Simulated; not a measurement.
## BW2: relaxation of cell and atoms with PBEsol+D3(BJ)

Crystal: BW2.

```xyz
6
Lattice="-2.7840 2.7840 2.3720 2.7840 -2.7840 2.3720 2.7840 2.7840 -2.3720" Properties=species:S:1:pos:R:3 pbc="T T T"
W     0.9421    1.8419    2.3720
W     1.8419   -0.9421    2.3720
W     1.8419    0.9421    0.0000
W     0.9421    3.7261    0.0000
B     0.0000    0.0000    3.5580
B     0.0000    0.0000    1.1860
```

* Program: an electronic-structure code
* Task: relaxation of cell and atoms
* Functional: PBEsol
* Dispersion: D3(BJ)
* Potentials or basis: built-in PAW
* Cutoff: 420 eV (not typed: the program's choice for these potentials)
* k mesh: 7 × 7 × 7
* Occupations: fermi-dirac, width 0.05 eV
* Spin: no spin polarisation

```
Relaxed volume                         : 11.87 Å³/atom
Relaxed cell                           : a = 4.546 Å, b = 4.546 Å, c = 4.546 Å, α = 105.58°, β = 105.58°, γ = 117.58°
Space group after relaxing (to 0.05 Å) : I4/mcm (No. 140)
Energy gained by relaxing              : 13.9 meV/atom
Ionic steps                            : 5
Pressure after relaxing                : 0.0 GPa
Band gap on the k mesh                 : none (metal or under the smearing width)
```

Step by step:
| step | energy change (eV) | largest force (eV/Å) | volume (Å³) |
| --- | --- | --- | --- |
| 1 | 0.0000 | 0.1076 | 73.54 |
| 2 | -0.0844 | 0.0080 | 71.39 |
| 3 | -0.0850 | 0.0044 | 71.22 |
| 4 | -0.0850 | 0.0017 | 71.22 |
| 5 | -0.0835 | 0.0017 | 71.22 |

Final structure:
```
W B
1.0
    -2.74923    2.74923    2.35582
     2.74923   -2.74923    2.35582
     2.74923    2.74923   -2.35582
W B
4 2
Direct
  0.83043 0.66957 0.50000
  0.33043 0.83043 0.16086
  0.16957 0.33043 0.50000
  0.66957 0.16957 0.83914
  0.75000 0.75000 0.00000
  0.25000 0.25000 0.00000
```

Levels at points of the mesh, in eV from the Fermi level:
| k point | band 28 | band 29 | band 30 | band 31 | band 32 | band 33 | band 34 | band 35 |
| --- | --- | --- | --- | --- | --- | --- | --- | --- |
| (0.00, 0.00, 0.00) | -2.79 | -1.61 | -1.18 | 0.01 | 0.82 | 0.82 | 1.47 | 2.52 |

Run time: 25 s on 2 threads of Arm Neoverse V1, with other jobs on the host, peak memory 0.41 GiB.

Caveat: the plane-wave basis is chosen anew once the cell has moved, so the energies of steps on either side of that aren't comparable; pairwise dispersion overbinds metals, which lowers pressure and volume; the PAW data sets come from PBE, with cores solved anew for the run's functional, which leaves a small shift of forces and pressure. The run has no spin-orbit coupling, so splittings on W are missing.
